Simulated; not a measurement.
Crystal: CdO.

```
CELL_PARAMETERS angstrom
3.64389 0.00000 0.00000
-1.82195 3.15571 0.00000
0.00000 0.00000 5.72849
ATOMIC_POSITIONS crystal
Cd 0.33333 0.66667 0.99866
Cd 0.66667 0.33333 0.49866
O 0.33333 0.66667 0.38624
O 0.66667 0.33333 0.88624
```

Measurements of this composition are mostly on another form, of space group No. 225.

| Item | Value |
| --- | --- |
| Program | unnamed code |
| Task | relaxation of cell and atoms |
| Functional | PBE |
| Potentials or basis | built-in PAW |
| Cutoff | 420 eV (not typed: the program's choice for these potentials) |
| k mesh | 8 × 8 × 5 |
| Occupations | fermi-dirac, width 0.05 eV |
| Spin | no spin polarisation |

At the start: volume 16.47 Å³/atom.

**Question.** Where does the relaxation end?

**Answer.** It ends after 5 steps and the volume is 16.90 Å³/atom (+2.6 %); space group P6_3mc (No. 186, to 0.05 Å).

Step by step:
| step | energy change (eV) | largest force (eV/Å) | volume (Å³) |
| --- | --- | --- | --- |
| 1 | 0.0000 | 0.0071 | 65.87 |
| 2 | -0.0086 | 0.0081 | 67.51 |
| 3 | -0.0131 | 0.0080 | 67.51 |
| 4 | -0.0129 | 0.0066 | 67.60 |
| 5 | -0.0132 | 0.0066 | 67.60 |

Final structure:
```xyz
4
Lattice="3.6718 0.0000 0.0000 -1.8359 3.1799 0.0000 0.0000 0.0000 5.7892" Properties=species:S:1:pos:R:3 pbc="T T T"
Cd    0.0000    2.1199    5.7835
Cd    1.8359    1.0600    2.8889
O     0.0000    2.1199    2.2339
O     1.8359    1.0600    5.1285
```

Caveat: the plane-wave basis is chosen anew once the cell has moved, so the energies of steps on either side of that aren't comparable; the pressure holds a Pulay correction of +0.4 GPa for the finite cutoff.

Time and hardware: the PBE cell relaxation behind this (4 atoms in its input) took 11 s on 2 threads of Arm Neoverse V2, with a peak memory of 0.34 GiB. Launch command: `dft run input.yaml --threads 2 --pin off --max-ram 5632MiB --backend cpu --events-out ev --progress --plain --runs-dir out`. The host was shared, so the time is rough. The program was a development build.
